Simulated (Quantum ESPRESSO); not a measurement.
# HgS (F-43m) in Quantum ESPRESSO: equation of state

Aim: energy against volume of HgS in PBE, for its equilibrium volume and stiffness.

Everything below comes from runs of Quantum ESPRESSO 7.5. Logs are shortened: lines on timing, memory, paths and dates and some standing lists are left out, and cuts for length are marked.

## Step 1: The structure

It takes space group F-43m (No. 216, cubic). Conventional cell: a = 5.852 Å, b = 5.852 Å, c = 5.852 Å, α = 90.00°, β = 90.00°, γ = 90.00°. Around Hg (site symmetry -43m) lie 4 S at 2.53 Å. S (site symmetry -43m) is surrounded by 4 Hg at 2.53 Å.

Measurements of this composition are mostly on another form, of space group No. 152.

## Step 2: Single point, PBE, 23.54 Å³/atom

Contents of pw.in:

```
&CONTROL
  calculation = 'scf'
  prefix = 'pwscf'
  outdir = './tmp'
  pseudo_dir = './pseudo'
  tstress = .true.
  disk_io = 'nowf'
/
&SYSTEM
  ibrav = 0
  nat = 2
  ntyp = 2
  ecutwfc = 60
  ecutrho = 440
  nbnd = 20
  occupations = 'smearing'
  smearing = 'fd'
  degauss = 0.00367493
/
&ELECTRONS
  conv_thr = 4d-10
  electron_maxstep = 120
  mixing_beta = 0.5
/
ATOMIC_SPECIES
Hg   200.5920 Hg_ONCV_PBE-1.0.oncvpsp.upf
S     32.0600 s_pbe_v1.4.uspp.F.UPF
CELL_PARAMETERS angstrom
   0.0000000000    2.8661220162    2.8661220162
   2.8661220162    0.0000000000    2.8661220162
   2.8661220162    2.8661220162    0.0000000000
ATOMIC_POSITIONS crystal
Hg     0.0000000000    0.0000000000    0.0000000000
S      0.7500000000    0.7500000000    0.7500000000
K_POINTS automatic
8 8 8 0 0 0
```

Potentials or basis: SSSP 1.3 efficiency PBE.

Launch:

```console
OMP_NUM_THREADS=1 mpirun -n 2 pw.x -nk 2 -in pw.in > pw.out
```

pw.out:

```text
This program is part of the open-source Quantum ESPRESSO suite
     for quantum simulation of materials; please cite
         "P. Giannozzi et al., J. Phys.:Condens. Matter 21 395502 (2009);
         "P. Giannozzi et al., J. Phys.:Condens. Matter 29 465901 (2017);
         "P. Giannozzi et al., J. Chem. Phys. 152 154105 (2020);
     in publications or presentations arising from this work. More details at

     Message from routine setup:
     using ibrav=0 with symmetry is DISCOURAGED, use correct ibrav instead

     K-points division:     npool     =       2
     Subspace diagonalization in iterative solution of the eigenvalue problem:
     a serial algorithm will be used

     G-vector sticks info
     --------------------
     sticks:   dense  smooth     PW     G-vecs:    dense   smooth      PW
     Sum        1789     955    295                49757    19891    3287

     Using Slab Decomposition

     bravais-lattice index     =            0
     lattice parameter (alat)  =       7.6596  a.u.
     unit-cell volume          =     317.7683 (a.u.)^3
     number of atoms/cell      =            2
     number of atomic types    =            2
     number of electrons       =        26.00
     number of Kohn-Sham states=           20
     kinetic-energy cutoff     =      60.0000  Ry
     charge density cutoff     =     440.0000  Ry
     scf convergence threshold =      4.0E-10
     mixing beta               =       0.5000
     number of iterations used =            8  plain     mixing
     Exchange-correlation=  SLA  PW   PBX  PBC
                           (   1   4   3   4   0   0   0)

     celldm(1)=   7.659643  celldm(2)=   0.000000  celldm(3)=   0.000000
     celldm(4)=   0.000000  celldm(5)=   0.000000  celldm(6)=   0.000000

     crystal axes: (cart. coord. in units of alat)
               a(1) = (   0.000000   0.707107   0.707107 )
               a(2) = (   0.707107   0.000000   0.707107 )
               a(3) = (   0.707107   0.707107   0.000000 )

     reciprocal axes: (cart. coord. in units 2 pi/alat)
               b(1) = ( -0.707107  0.707107  0.707107 )
               b(2) = (  0.707107 -0.707107  0.707107 )
               b(3) = (  0.707107  0.707107 -0.707107 )

     PseudoPot. # 1 for Hg read from file:
     Hg_ONCV_PBE-1.0.oncvpsp.upf
     Pseudo is Norm-conserving, Zval = 20.0
     Generated using ONCVPSP code by D. R. Hamann
     Using radial grid of 1262 points,  8 beta functions with:
                l(1) =   0
                l(2) =   0
                l(3) =   1
                l(4) =   1
                l(5) =   2
                l(6) =   2
                l(7) =   3
                l(8) =   3

     PseudoPot. # 2 for S  read from file:
     s_pbe_v1.4.uspp.F.UPF
     Pseudo is Ultrasoft + core correction, Zval =  6.0
     Generated by new atomic code, or converted to UPF format
     Using radial grid of  907 points,  6 beta functions with:
                l(1) =   0
                l(2) =   0
                l(3) =   1
                l(4) =   1
                l(5) =   2
                l(6) =   2
     Q(r) pseudized with  8 coefficients,  rinner =    1.300   1.300   1.300
                                                       1.300   1.300

     atomic species   valence    mass     pseudopotential
     Hg               20.00   200.59200     Hg( 1.00)
     S                 6.00    32.06000     S ( 1.00)

     24 Sym. Ops. (no inversion) found

   Cartesian axes

     site n.     atom                  positions (alat units)
         1        Hg     tau(   1) = (   0.0000000   0.0000000   0.0000000  )
         2        S      tau(   2) = (   1.0606602   1.0606602   1.0606602  )

     number of k points=    29  Fermi-Dirac smearing, width (Ry)=  0.0037
                       cart. coord. in units 2pi/alat
        k(    1) = (   0.0000000   0.0000000   0.0000000), wk =   0.0039062
        k(    2) = (   0.0883883   0.0883883  -0.0883883), wk =   0.0312500
        k(    3) = (   0.1767767   0.1767767  -0.1767767), wk =   0.0312500
        k(    4) = (   0.2651650   0.2651650  -0.2651650), wk =   0.0312500
        k(    5) = (  -0.3535534  -0.3535534   0.3535534), wk =   0.0156250
        k(    6) = (   0.1767767   0.0000000   0.0000000), wk =   0.0234375
[... 21 lines left out ...]
        k(   28) = (  -0.7071068   0.1767767  -0.0000000), wk =   0.0468750
        k(   29) = (  -0.7071068   0.3535534   0.0000000), wk =   0.0234375

     Dense  grid:    49757 G-vectors     FFT dimensions: (  54,  54,  54)

     Smooth grid:    19891 G-vectors     FFT dimensions: (  40,  40,  40)

     Initial potential from superposition of free atoms

     starting charge      25.9999, renormalised to      26.0000
     Starting wfcs are   14 randomized atomic wfcs +    6 random wfcs

     Self-consistent Calculation

     iteration #  1     ecut=    60.00 Ry     beta= 0.50
     Davidson diagonalization with overlap
     ethr =  1.00E-02,  avg # of iterations =  6.8

     Threshold (ethr) on eigenvalues was too large:
     Diagonalizing with lowered threshold

     Davidson diagonalization with overlap
     ethr =  4.25E-04,  avg # of iterations =  2.1

     total energy              =    -334.21500721 Ry
     estimated scf accuracy    <       0.10700799 Ry

     iteration #  2     ecut=    60.00 Ry     beta= 0.50
     Davidson diagonalization with overlap
     ethr =  4.12E-04,  avg # of iterations =  2.3
[... 50 lines left out ...]
     total energy              =    -334.24851017 Ry
     estimated scf accuracy    <          8.3E-10 Ry

     iteration # 10     ecut=    60.00 Ry     beta= 0.50
     Davidson diagonalization with overlap
     ethr =  3.21E-12,  avg # of iterations =  2.0

     End of self-consistent calculation

          k = 0.0000 0.0000 0.0000 (  2445 PWs)   bands (ev):

  -105.2898 -53.6387 -53.6387 -53.6387  -4.3902   1.8789   1.8789   1.8789
     2.9256   2.9256   9.0234   9.3986   9.3986   9.3986  15.2874  15.2874
    15.2874  19.5738  20.8930  20.8930

          k = 0.0884 0.0884-0.0884 (  2508 PWs)   bands (ev):

  -105.2898 -53.6388 -53.6387 -53.6387  -4.3035   1.9012   1.9207   1.9207
     2.9222   2.9222   7.8877   9.2273   9.2273  10.2395  14.9145  15.5107
    15.5107  20.2749  20.2749  20.4789
[... 13 lines left out ...]
          k =-0.3536-0.3536 0.3536 (  2488 PWs)   bands (ev):

  -105.2898 -53.6399 -53.6389 -53.6389  -3.7691   2.1102   2.1102   3.0093
     3.0093   3.3619   3.4344   8.2954   8.2954  11.0202  16.0859  16.0859
    16.4457  19.5990  21.3096  21.3096

          k = 0.1768 0.0000 0.0000 (  2533 PWs)   bands (ev):

  -105.2898 -53.6388 -53.6387 -53.6387  -4.2745   1.8597   1.9601   1.9601
     2.8869   2.9527   7.8687   8.9556   8.9556  10.6419  14.4312  15.7810
    15.7810  19.2829  20.8397  21.0686

          k = 0.2652 0.0884-0.0884 (  2518 PWs)   bands (ev):

  -105.2898 -53.6392 -53.6388 -53.6388  -4.1015   1.9062   2.0601   2.0727
     2.8696   2.9789   6.7538   8.5135   8.5679  11.3262  14.1845  16.0454
    16.2822  18.8498  20.5895  21.5800
[... 19 lines left out ...]
          k =-0.0884-0.2652 0.2652 (  2499 PWs)   bands (ev):

  -105.2898 -53.6395 -53.6389 -53.6388  -3.9538   2.0707   2.0719   2.1991
     2.8929   3.0032   5.7535   7.8252   8.7514  11.5338  15.0768  15.7372
    16.0906  19.4579  20.7422  21.1827

          k = 0.0000-0.1768 0.1768 (  2521 PWs)   bands (ev):

  -105.2898 -53.6391 -53.6388 -53.6387  -4.1735   1.9362   1.9702   2.0193
     2.8899   2.9556   7.0896   8.4738   9.1395  10.9440  14.6546  15.7084
    15.8342  19.4930  20.2214  21.5363

          k = 0.3536 0.0000 0.0000 (  2525 PWs)   bands (ev):

  -105.2898 -53.6393 -53.6389 -53.6389  -3.9864   1.8653   2.1834   2.1834
     2.8323   3.0188   6.5324   8.0114   8.0114  11.9575  13.3244  17.0065
    17.0065  17.8172  20.7086  23.3947

          k = 0.4419 0.0884-0.0884 (  2487 PWs)   bands (ev):

  -105.2898 -53.6396 -53.6390 -53.6390  -3.8064   1.9653   2.3022   2.3356
     2.9140   3.0500   5.5497   7.4567   7.6125  12.4055  13.4442  16.7069
    17.5055  18.7548  20.8626  23.3435
[... 7 lines left out ...]
          k =-0.0884-0.4419 0.4419 (  2499 PWs)   bands (ev):

  -105.2898 -53.6397 -53.6393 -53.6390  -3.6547   2.1536   2.3068   2.8216
     2.9624   3.2337   4.1725   6.5126   7.8217  12.5761  14.7232  16.7435
    17.0117  19.6546  20.5238  22.4868

          k = 0.0000-0.3536 0.3536 (  2493 PWs)   bands (ev):

  -105.2898 -53.6396 -53.6392 -53.6389  -3.7742   2.1463   2.1960   2.4924
     2.8950   3.0582   5.0574   6.7678   8.3234  12.3376  15.1172  15.6700
    16.5677  19.6220  21.3587  22.2309

          k = 0.5303-0.0000 0.0000 (  2478 PWs)   bands (ev):

  -105.2898 -53.6397 -53.6391 -53.6391  -3.6869   1.9410   2.4614   2.4614
     2.9900   3.0861   5.1530   7.1424   7.1424  12.6385  12.7842  17.6602
    18.6441  18.6441  20.5736  23.8997

          k =-0.0884-0.6187 0.6187 (  2488 PWs)   bands (ev):

  -105.2898 -53.6398 -53.6392 -53.6391  -3.5925   2.0293   2.5269   2.5562
     3.0829   3.3273   4.4269   6.6551   7.0050  12.7262  13.1949  17.5674
    18.7161  19.4802  21.1451  22.5219

          k = 0.0000-0.5303 0.5303 (  2502 PWs)   bands (ev):

  -105.2898 -53.6397 -53.6394 -53.6391  -3.5800   2.1319   2.4657   2.6843
     3.0169   3.6210   3.9677   6.2017   7.2867  12.7995  14.0773  17.5648
    17.9189  18.7700  21.0541  22.8769

          k =-0.7071 0.0000 0.0000 (  2498 PWs)   bands (ev):

  -105.2898 -53.6399 -53.6392 -53.6392  -3.5604   1.9758   2.6011   2.6011
     3.1143   3.4127   4.2382   6.7833   6.7833  12.6952  12.7006  18.0160
    19.9276  19.9276  20.5165  22.2608

          k = 0.3536 0.1768 0.0000 (  2502 PWs)   bands (ev):

  -105.2898 -53.6394 -53.6390 -53.6389  -3.9243   1.9870   2.1581   2.2269
     2.8741   3.0215   5.9533   7.5491   8.3593  12.0261  14.1159  15.9352
    16.8725  18.8591  20.9376  22.6310

          k =-0.2652-0.4419 0.6187 (  2488 PWs)   bands (ev):

  -105.2898 -53.6397 -53.6392 -53.6389  -3.7429   2.1332   2.2210   2.5266
     2.9723   3.0758   4.8024   6.9928   7.9559  12.4143  14.7639  15.6629
    17.3037  19.4731  21.5445  22.1060
[... 13 lines left out ...]
          k =-0.0884-0.4419 0.6187 (  2494 PWs)   bands (ev):

  -105.2898 -53.6397 -53.6394 -53.6391  -3.5932   2.1834   2.3945   2.6955
     2.9624   3.5172   4.1315   6.3392   7.1653  13.0576  14.3059  16.3969
    17.9230  19.4391  21.5712  22.2304

          k = 0.0000-0.3536 0.5303 (  2490 PWs)   bands (ev):

  -105.2898 -53.6396 -53.6394 -53.6390  -3.6244   2.2125   2.3145   2.7785
     2.9096   3.2978   4.3466   6.2751   7.4852  13.0027  14.7717  15.7868
    17.9638  19.2379  20.9412  22.8489

          k =-0.7071 0.1768-0.0000 (  2496 PWs)   bands (ev):

  -105.2898 -53.6398 -53.6393 -53.6392  -3.5615   2.0963   2.5088   2.6257
     3.0429   3.6257   4.0574   6.4991   6.8155  13.0219  13.4138  17.6106
    17.9393  20.1521  21.5688  22.2242

          k =-0.7071 0.3536 0.0000 (  2488 PWs)   bands (ev):

  -105.2898 -53.6396 -53.6395 -53.6392  -3.5626   2.2435   2.4395   2.7356
     2.8553   3.8389   3.8884   6.2092   6.8426  13.3937  14.6380  16.1873
    17.1935  20.3716  22.1275  22.2448

     the Fermi energy is     9.4500 ev

!    total energy              =    -334.24851017 Ry
     estimated scf accuracy    <          2.0E-10 Ry
     smearing contrib. (-TS)   =      -0.00004191 Ry
     internal energy E=F+TS    =    -334.24846826 Ry

     The total energy is F=E-TS. E is the sum of the following terms:
     one-electron contribution =    -199.18475431 Ry
     hartree contribution      =     103.24787960 Ry
     xc contribution           =     -36.00459758 Ry
     ewald contribution        =    -202.30699597 Ry

     convergence has been achieved in  10 iterations

     Computing stress (Cartesian axis) and pressure

          total   stress  (Ry/bohr**3)                   (kbar)     P=       90.13
   0.00061266  -0.00000000  -0.00000000           90.13       -0.00       -0.00
  -0.00000000   0.00061266   0.00000000           -0.00       90.13        0.00
  -0.00000000   0.00000000   0.00061266           -0.00        0.00       90.13

=------------------------------------------------------------------------------=
   JOB DONE.
=------------------------------------------------------------------------------=
```

Run time: 17 s. Hardware: 2 MPI ranks of Arm Neoverse V2, shared host; peak memory 0.34 GiB.

Results:

```
Free energy            : -4547.6827 eV
Pressure               : 9.0 GPa
Band gap on the k mesh : none (metal or under the smearing width)
```

(Continued in part 2 of 2.)
